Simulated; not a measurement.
LaTe, 2 atoms in the cell. Symmetry: Pm-3m, No. 221, cubic system. Conventional cell: a = 3.936 Å, b = 3.936 Å, c = 3.936 Å, α = 90.00°, β = 90.00°, γ = 90.00°. La (site symmetry m-3m) has 8 Te at 3.41 Å as nearest neighbours. Te (site symmetry m-3m) has 8 La at 3.41 Å as nearest neighbours. The cell comes from a database or a generator and needn't be the stable form of this composition.

* Program: an electronic-structure code
* Task: relaxation of cell and atoms
* Functional: r2SCAN
* Potentials or basis: built-in PAW
* Cutoff: 500 eV (not typed: the program's choice for these potentials)
* k mesh: 7 × 7 × 7
* Occupations: fermi-dirac, width 0.05 eV
* Spin: no spin polarisation
* Target pressure (GPa): 0

Potentials or basis: built-in PAW.

Run with:

```console
$ dft run input.yaml --threads 2 --pin off --max-ram 5632MiB --backend cpu --events-out ev --progress --plain --runs-dir out
```

Hardware: 2 threads of Arm Neoverse V1, on a shared host.

Q: How long does it take, and how much memory?

A: Run time: 9.4 s on 2 threads of Arm Neoverse V1, with other jobs on the host, peak memory 0.43 GiB. Counts: scf iterations 21, plane waves 1551, k points 20, bands 18, ion steps 4.
